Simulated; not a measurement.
# TiAu (P4/nmm): convergence with wavefunction cutoff

Aim: find how far wavefunction cutoff must go before the results for TiAu settle, at PBEsol. This setting moves, with any that are tied to it; all else stays.

All numbers are computed with an electronic-structure code; they aren't measurements. Logs are shortened: lines on timing, memory, paths and dates and some standing lists are left out, and cuts for length are marked.

### Step 1. Starting point

Symmetry: P4/nmm, No. 129, tetragonal system. Conventional cell: a = 3.322 Å, b = 3.322 Å, c = 6.103 Å, α = 90.00°, β = 90.00°, γ = 90.00°. Around Au (site symmetry 4mm) lie 6 Ti at 2.72 to 3.08 Å and 4 Au at 2.90 Å. Ti (site symmetry 4mm) is surrounded by 6 Au at 2.72 to 3.08 Å and 4 Ti at 2.87 Å.

Measurements of this composition are mostly on another form, of space group No. 51.

### Step 2. With wavefunction cutoff 200 eV

The input, input.yaml:

```yaml
crystal:
  lattice:
    - [3.32226218, 0.0, 0.0]
    - [0.0, 3.32226218, 0.0]
    - [0.0, 0.0, 6.10292196]
  atoms:
    - { symbol: Au, position: [0.5, 0.0, 0.63965515] }
    - { symbol: Au, position: [0.0, 0.5, 0.36034485] }
    - { symbol: Ti, position: [0.5, 0.0, 0.13550115] }
    - { symbol: Ti, position: [0.0, 0.5, 0.86449885] }
hamiltonian:
  xc: pbesol
  pseudopotentials: { kind: paw_fr }
magnetization:
  noncollinear: true
  spin_orbit: true
kpoints:
  mp_grid: { grid: [7, 7, 4] }
scf:
  occupations: { method: fermi_dirac, width: 0.05 }
output:
  forces: true
  stress: true
  eigenvalues: true
basis:
  ecutwfc: "200 eV"
```

Potentials or basis: built-in PAW.

On the command line:

```console
> dft run input.yaml --threads 2 --pin off --max-ram 5632MiB --backend cpu --events-out ev --progress --plain --runs-dir out
```

The program printed:

```text
Warning: basis.ecutwfc = 200 eV is below the records' recommended 420 eV, and the density's cutoff is lower with it unless basis.ecutrho_ratio is high enough to keep the records' density cutoff: compare with a run at a higher cutoff
Warning: RAYON_NUM_THREADS=2 ignored (pool sized by the plan → 2); use --threads N
Engine: dft, aarch64-unknown-linux-gnu
Pseudopotentials: kind: paw_fr
Pseudopotential: Au, paw_fr, valence charge 19, recommended cutoff 420 eV (normal), Au.paw#standard-fr
Pseudopotential: Ti, paw_fr, valence charge 12, recommended cutoff 420 eV (normal), Ti.paw#standard-fr
Functional definition: PBEsol
  exchange = pbesol_x
  correlation = pbesol_c
non-collinear run that drives no moment, with spin-orbit: no starting moment large enough to seed its density (crystal.atoms[].spin), no starting occupations that ask for one, no magnetisation constraint and no magnetic field, so the semilocal B_xc is pinned to zero
Crystal: 4 atoms, lattice volume = 67.361 Å³
Basis set: ecut = 200 eV, 427 PW (Γ), exchange–correlation on 32×32×60 points (8 copies of the dense FFT grid, shifted against one another)
Bands: 76, of which v1, the nominal top of the filled ones, is band 62 counted from 1 (61 counted from 0)
Symmetry: 16 space group operations + 16 with time reversal
Magnetic group: BNS 129.412 (UNI 1072), of the structure as read, at distance tolerance 4.1e-5 Å
k-points: 30 of 196
Projection manifold: j_resolved (fully-relativistic pseudo-atomic orbitals)
Non-local potential: Au, projectors of the file, l = 0: 3, l = 1: 4, l = 2: 4, l = 3: 2
Non-local potential: Ti, projectors of the file, l = 0: 3, l = 1: 4, l = 2: 6, l = 3: 2
PAW form: soft (Blöchl's): semilocal exchange-correlation on the pseudo side does not see the compensation charge
PAW frozen core: Au, regenerated for the run's functional, and the local potential with it (the file was generated under x = pbe(κ = 0.804, μ = 0.2195149727645171), c = pbe(β = 0.06672455060314922))
PAW frozen core: Ti, regenerated for the run's functional, and the local potential with it (the file was generated under x = pbe(κ = 0.804, μ = 0.2195149727645171), c = pbe(β = 0.06672455060314922))
PAW one-centre angular grid: Au, 590 points (default); XC on 64 Gauss nodes
PAW one-centre angular grid: Ti, 590 points (default); XC on 96 Gauss nodes
Initial density: superposition of atomic densities (chi_scale 0.1, normalization cell, long waves kept (reshape's long-wave potential 0.13 eV rms))
Initial wavefunctions: pseudopotential atomic-orbital guess
Functional: x = pbesol(κ = 0.804, μ = 0.12345679012345678), c = pbesol(β = 0.046)
SCF iter   1: F=—  HF=-31062.802233 eV  |F-HF|=—  |Δ(HF+E_count)|=         —  Δρ=6.76e-1  dr2=9.59e2  dr2_m=0.00e0 (ungated)  ethr=3.10e-3  |M|=0.00e0 ∫|m|=0.00e0 μB  |m|>n=0.0e0 m-floor=0.0e0 τ_xc=0.0e0  β_m=0.30  ⟨swp⟩=6.3  Hψ=5068  notcnv=0  defer=4
preconditioner: auto → Kerker (q_TF=auto, 2.691 Å⁻¹)  [metal: Δε(μ)=0.044 eV  Ē_g=4.390 eV  σ=0.050 eV  W_gap=0.21  n_scr=20 (ndim 8)  ℏωp=24.8 eV  f_vac=0.000  D(μ)=6.17/eV (n_scr^D=66)]
spin=Noncollinear: Kerker preconditioning applied to the charge; magnetization (m_x, m_y, m_z) channels mix plain (no charge-response kernel on spin).
SCF iter   2: F=—  HF=-31013.257177 eV  |F-HF|=—  |Δ(HF+E_count)|=    4.95e1  Δρ=1.60e-1  dr2=2.08e1  dr2_m=0.00e0 (ungated)  ethr=3.10e-3  |M|=0.00e0 ∫|m|=0.00e0 μB  |m|>n=0.0e0 m-floor=0.0e0 τ_xc=0.0e0  β_m=0.29  ⟨swp⟩=4.2  Hψ=3197  notcnv=0  defer=82
[... 10 lines left out ...]
SCF converged after 11 iterations
Magnetization: |M| = 0.0000 μB,  M = (+0.0000, +0.0000, +0.0000) μB
Absolute magnetization: 0.0000 μB (∫|m|)
  site 0: m = (+0.0000, +0.0000, +0.0000) μB, |m| = 0.0000 μB  (R = 1.12 Å)
  site 1: m = (+0.0000, +0.0000, +0.0000) μB, |m| = 0.0000 μB  (R = 1.12 Å)
  site 2: m = (+0.0000, +0.0000, +0.0000) μB, |m| = 0.0000 μB  (R = 1.12 Å)
  site 3: m = (+0.0000, +0.0000, +0.0000) μB, |m| = 0.0000 μB  (R = 1.12 Å)
Free energy (F): -31006.965267 eV
Harris-Foulkes:  -31006.965267 eV  (|F-HF|=7.93e-10)
Internal energy: -31006.944181 eV  (E = F + TS)
E sigma→0 (E₀):  -31006.954724 eV
Entropy (-TS):   -0.021086 eV (-5.271 meV/atom)
Fermi energy:    17.528908 eV
--- Per-component energies (eV) ---
  E_band       = -850.610831
  E_kinetic    = 1825.387392
  E_local      = -5323.330106  (includes V_loc(G=0)·N_el)
  E_nonlocal   = 76.052450
  E_hartree    = 2214.856884
  E_xc         = -666.056788
  E_vxc        = -817.770468  (∫ρ·V_xc dr)
  E_paw        = -21201.006152  (= ΣΔE_a)
  E_vpaw       = -1040.660916  (= ΣTr[D̂ρ^β])
  E_aug_tail   = -0.000752  (compensation charges beyond the density's cutoff)
  E_ewald      = -7933.756833
  E_core_change = 0.909723  (= ΣΔE_core)
  E_smearing   = -0.021086  (= −TS)
  E_closure    = -0.000000  (closes the sum)
  Σ components = -31006.965267   (vs F -31006.965267, Δ=0.00e0)
--- Forces (eV/Å), atoms counted from 1 ---
  atom   1  Au     0.00000000     0.00000000    -0.04536905
  atom   2  Au    -0.00000000     0.00000000     0.04536905
  atom   3  Ti    -0.00000000     0.00000000     0.34443794
  atom   4  Ti     0.00000000     0.00000000    -0.34443794
  max |Σ_I F_I| component: 5.55e-17 eV/Å
--- Stress (GPa, compression-positive) ---
       -1.354532      -0.000000       0.000000
       -0.000000      -1.354532       0.000000
        0.000000       0.000000       0.851573
  P = ⅓ Tr σ = -0.6192 GPa (-6.192 kbar)
--- Band table (eV; the first three rows and the last of 30) ---
  k-point 0: bands = ["-91.4318", "-91.4318", "-91.4221", "-91.4221", "-54.4373", "-54.4373", "-54.3979", "-54.3979", "-41.2401", "-41.2401", "-41.1574", "-41.1574", "-37.4492", "-37.4492", "-37.4490", "-37.4490", "-37.3636", "-37.3636", "-37.3540", "-37.3540", "-17.3535", "-17.3535", "-17.0941", "-17.0941", "-16.7086", "-16.7086", "-16.6538", "-16.6538", "-16.4133", "-16.4133", "-16.4112", "-16.4112", "8.6985", "8.6985", "10.5596", "10.5596", "10.5850", "10.5850", "11.3535", "11.3535", "11.5630", "11.5630", "12.8549", "12.8549", "12.8969", "12.8969", "12.9985", "12.9985", "13.1012", "13.1012", "13.3729", "13.3729", "13.4364", "13.4364", "14.2056", "14.2056", "15.3840", "15.3840", "16.6315", "16.6315", "18.2062", "18.2062", "18.2901", "18.2901", "18.4672", "18.4672", "19.2383", "19.2383", "19.4757", "19.4757", "19.5948", "19.5948", "20.0505", "20.0505", "20.0727", "20.0727"]
  k-point 1: bands = ["-91.4542", "-91.4542", "-91.4300", "-91.4300", "-54.4757", "-54.4757", "-54.4269", "-54.4269", "-41.2417", "-41.2417", "-41.1574", "-41.1574", "-37.4895", "-37.4895", "-37.4629", "-37.4629", "-37.4103", "-37.4103", "-37.3683", "-37.3683", "-17.3684", "-17.3684", "-17.1718", "-17.1718", "-16.7271", "-16.7271", "-16.6553", "-16.6553", "-16.4981", "-16.4981", "-16.4752", "-16.4752", "8.8961", "8.8961", "10.5889", "10.5889", "10.6131", "10.6131", "11.2509", "11.2509", "11.4832", "11.4832", "12.1382", "12.1382", "12.7499", "12.7499", "12.8588", "12.8588", "13.2728", "13.2728", "13.3684", "13.3684", "13.4060", "13.4060", "14.1953", "14.1953", "15.7990", "15.7990", "16.7353", "16.7353", "18.0548", "18.0548", "18.1193", "18.1193", "18.4493", "18.4493", "18.8817", "18.8817", "19.1905", "19.1905", "19.3676", "19.3676", "19.4267", "19.4267", "20.0152", "20.0152"]
  k-point 2: bands = ["-91.4534", "-91.4534", "-91.4459", "-91.4459", "-54.4681", "-54.4681", "-54.4667", "-54.4667", "-41.2433", "-41.2433", "-41.1571", "-41.1571", "-37.5075", "-37.5075", "-37.4653", "-37.4653", "-37.4396", "-37.4396", "-37.3733", "-37.3733", "-17.3695", "-17.3695", "-17.2451", "-17.2451", "-16.7356", "-16.7356", "-16.6272", "-16.6272", "-16.6009", "-16.6009", "-16.4503", "-16.4503", "9.2224", "9.2224", "10.5800", "10.5800", "10.7044", "10.7044", "11.3333", "11.3333", "11.3678", "11.3678", "11.4219", "11.4219", "12.7505", "12.7505", "12.8808", "12.8808", "13.0748", "13.0748", "13.2866", "13.2866", "13.3672", "13.3672", "14.1741", "14.1741", "16.0418", "16.0418", "16.8679", "16.8679", "17.9630", "17.9630", "17.9928", "17.9928", "18.5916", "18.5916", "18.8496", "18.8496", "18.8627", "18.8627", "19.0895", "19.0895", "19.1928", "19.1928", "19.9940", "19.9940"]
  k-point 29: bands = ["-91.4087", "-91.4087", "-91.3967", "-91.3967", "-54.4022", "-54.4022", "-54.3762", "-54.3762", "-41.1876", "-41.1876", "-41.1839", "-41.1839", "-37.4342", "-37.4342", "-37.4029", "-37.4029", "-37.3631", "-37.3631", "-37.3432", "-37.3432", "-17.2755", "-17.2755", "-17.2421", "-17.2421", "-16.6513", "-16.6513", "-16.6119", "-16.6119", "-16.4968", "-16.4968", "-16.4697", "-16.4697", "10.7840", "10.7840", "10.8580", "10.8580", "11.0937", "11.0937", "11.1494", "11.1494", "12.5912", "12.5912", "12.8813", "12.8813", "13.1419", "13.1419", "13.3816", "13.3816", "13.7446", "13.7446", "14.1120", "14.1120", "14.9783", "14.9783", "15.2051", "15.2051", "16.1296", "16.1296", "16.6462", "16.6462", "16.6952", "16.6952", "16.9203", "16.9203", "18.9953", "18.9953", "19.0636", "19.0636", "19.4012", "19.4012", "19.9586", "19.9586", "20.4952", "20.4952", "21.2402", "21.2402"]
```

It took 9.3 s on 2 threads of Arm Neoverse V1, shared host; peak memory 0.5 GiB.

What came out:

```
Free energy            : -31006.9653 eV
Pressure               : -0.6 GPa
Largest force          : 0.344 eV/Å
Band gap on the k mesh : none (metal or under the smearing width)
```

### Step 3. With wavefunction cutoff 250 eV

input.yaml: that of step 2 with these lines changed.

```diff
@@ -25,2 +25,2 @@
 basis:
-  ecutwfc: "200 eV"
+  ecutwfc: "250 eV"
```

Potentials or basis: built-in PAW.

On the command line:

```console
> dft run input.yaml --threads 2 --pin off --max-ram 5632MiB --backend cpu --events-out ev --progress --plain --runs-dir out
```

Wall time 11 s (2 threads of Arm Neoverse V1, shared host); peak memory 0.54 GiB.

Results:

* Free energy: -31033.0353 eV
* Pressure: -2.2 GPa
* Largest force: 0.252 eV/Å
* Band gap on the k mesh: none (metal or under the smearing width)

### Step 4. With wavefunction cutoff 300 eV

input.yaml: that of step 3 with these lines changed.

```diff
@@ -25,2 +25,2 @@
 basis:
-  ecutwfc: "250 eV"
+  ecutwfc: "300 eV"
```

On the command line:

```console
> dft run input.yaml --threads 2 --pin off --max-ram 5632MiB --backend cpu --events-out ev --progress --plain --runs-dir out
```

Wall time 13 s (2 threads of Arm Neoverse V1, shared host); peak memory 0.57 GiB.

Results:

- Free energy: -31037.1165 eV
- Pressure: -4.9 GPa
- Largest force: 0.107 eV/Å
- Band gap on the k mesh: none (metal or under the smearing width)

### Step 5. With wavefunction cutoff 350 eV

input.yaml: that of step 4 with these lines changed.

```diff
@@ -25,2 +25,2 @@
 basis:
-  ecutwfc: "300 eV"
+  ecutwfc: "350 eV"
```

On the command line:

```console
> dft run input.yaml --threads 2 --pin off --max-ram 5632MiB --backend cpu --events-out ev --progress --plain --runs-dir out
```

It took 18 s on 2 threads of Arm Neoverse V1, shared host; peak memory 0.61 GiB.

What came out:

```yaml
Free_energy: -31037.5977 eV
Pressure: -4.7 GPa
Largest_force: 0.112 eV/Å
Band_gap_on_the_k_mesh: none (metal or under the smearing width)
```

### Step 6. With wavefunction cutoff 400 eV

input.yaml: that of step 5 with these lines changed.

```diff
@@ -25,2 +25,2 @@
 basis:
-  ecutwfc: "350 eV"
+  ecutwfc: "400 eV"
```

Potentials or basis: built-in PAW.

On the command line:

```console
> dft run input.yaml --threads 2 --pin off --max-ram 5632MiB --backend cpu --events-out ev --progress --plain --runs-dir out
```

Run time: 21 s. Hardware: 2 threads of Arm Neoverse V1, shared host; peak memory 0.65 GiB.

It converged, with:

```yaml
Free_energy: -31037.6282 eV
Pressure: -4.7 GPa
Largest_force: 0.109 eV/Å
Band_gap_on_the_k_mesh: none (metal or under the smearing width)
```

### Step 7. With wavefunction cutoff 450 eV

input.yaml: that of step 6 with these lines changed.

```diff
@@ -25,2 +25,2 @@
 basis:
-  ecutwfc: "400 eV"
+  ecutwfc: "450 eV"
```

On the command line:

```console
> dft run input.yaml --threads 2 --pin off --max-ram 5632MiB --backend cpu --events-out ev --progress --plain --runs-dir out
```

It took 24 s on 2 threads of Arm Neoverse V1, shared host; peak memory 0.69 GiB.

The run converged. Its results:

```
Free energy            : -31037.6309 eV
Pressure               : -4.7 GPa
Largest force          : 0.109 eV/Å
Band gap on the k mesh : none (metal or under the smearing width)
```

### Step 8. With wavefunction cutoff 500 eV

input.yaml: that of step 7 with these lines changed.

```diff
@@ -25,2 +25,2 @@
 basis:
-  ecutwfc: "450 eV"
+  ecutwfc: "500 eV"
```

On the command line:

```console
> dft run input.yaml --threads 2 --pin off --max-ram 5632MiB --backend cpu --events-out ev --progress --plain --runs-dir out
```

Run time: 31 s. Hardware: 2 threads of Arm Neoverse V1, shared host; peak memory 0.75 GiB.

The run converged. Its results:

```yaml
Free_energy: -31037.6327 eV
Pressure: -4.7 GPa
Largest_force: 0.110 eV/Å
Band_gap_on_the_k_mesh: none (metal or under the smearing width)
```

### Step 9. With wavefunction cutoff 600 eV

input.yaml: that of step 8 with these lines changed.

```diff
@@ -25,2 +25,2 @@
 basis:
-  ecutwfc: "500 eV"
+  ecutwfc: "600 eV"
```

Potentials or basis: built-in PAW.

On the command line:

```console
> dft run input.yaml --threads 2 --pin off --max-ram 5632MiB --backend cpu --events-out ev --progress --plain --runs-dir out
```

It took 33 s on 2 threads of Arm Neoverse V1, shared host; peak memory 0.86 GiB.

Results (log left out):

```
Free energy            : -31037.6338 eV
Pressure               : -4.7 GPa
Largest force          : 0.110 eV/Å
Band gap on the k mesh : none (metal or under the smearing width)
```

### Step 10. With wavefunction cutoff 800 eV

input.yaml: that of step 9 with these lines changed.

```diff
@@ -25,2 +25,2 @@
 basis:
-  ecutwfc: "600 eV"
+  ecutwfc: "800 eV"
```

On the command line:

```console
> dft run input.yaml --threads 2 --pin off --max-ram 5632MiB --backend cpu --events-out ev --progress --plain --runs-dir out
```

It took 53 s on 2 threads of Arm Neoverse V1, shared host; peak memory 1.1 GiB.

It converged, with:

```
Free energy            : -31037.6349 eV
Pressure               : -4.7 GPa
Largest force          : 0.110 eV/Å
Band gap on the k mesh : none (metal or under the smearing width)
```

### Step 11. Summary

```tsv
wavefunction cutoff	energy less the tightest run, at zero smearing (meV/atom)	pressure (GPa)	largest force (eV/Å)	SCF cycles	CPU time (s)	peak memory (GiB)
200 eV	7667.95	-0.62	0.344	11	18	0.5
250 eV	1149.98	-2.21	0.252	11	22	0.54
300 eV	129.64	-4.87	0.107	11	26	0.57
350 eV	9.30	-4.70	0.112	11	35	0.61
400 eV	1.67	-4.69	0.109	11	41	0.65
450 eV	1.00	-4.70	0.109	11	47	0.69
500 eV	0.56	-4.70	0.110	12	62	0.75
600 eV	0.28	-4.70	0.110	11	66	0.86
800 eV	0.00	-4.70	0.110	12	100	1.1
```

Against the tightest run, the energy stays within 1 meV/atom from 450 eV on; the pressure stays within 0.1 GPa from 350 eV on; the largest force stays within 0.005 eV/Å from 300 eV on. The tightest run that finished is the yardstick and may itself not be fully converged.

Caveats: the PAW data sets come from PBE, with cores solved anew for the run's functional, which leaves a small shift of forces and pressure.
